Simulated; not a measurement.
Runs of the program on Si. The structure is cubic, space group Fd-3m (No. 227). The conventional cell has a = 5.444 Å, b = 5.444 Å, c = 5.444 Å, α = 90.00°, β = 90.00°, γ = 90.00°. Si (site symmetry -43m) is surrounded by 4 Si at 2.36 Å.

```csv
task,level,cutoff (eV),points for each segment of the path,gap on the mesh (eV),pressure (GPa),V0 of scaled cells (Å³/atom),B0 (GPa)
equation of state,r2SCAN,500,-,-,-,20.17,97
band structure,LDA,420,14,0.53,-2.1,-,-
band structure,r2SCAN,500,14,0.81,(a),-,-
equation of state,LDA,420,-,-,-,(b),97
```

Alike in all rows: potentials or basis built-in PAW; no spin polarisation; cell as given; k mesh 8 × 8 × 8; smearing fermi-dirac 0.05 eV.

Question: Estimate the missing entries.

Answer: (a) 0.0; (b) 19.71.

Caveats: the PAW data sets come from PBE, with cores solved anew for the run's functional, which leaves a small shift of forces and pressure (some runs); the PAW data sets were made with another functional, which shifts forces and pressure a little (some runs).

A k mesh can miss the band edges.

Runs at the PBE level aren't shown here.

Wall times with 2 atoms in the input: LDA band structure, 1.4 s; r2SCAN band structure, 1.9 s; LDA equation of state, 3.5 s; r2SCAN equation of state, 8 s. They ran on 2 threads of Intel Xeon Platinum 8488C (Sapphire Rapids). This isn't a like-for-like benchmark. The hosts were shared, so the times are rough. The program was a development build.
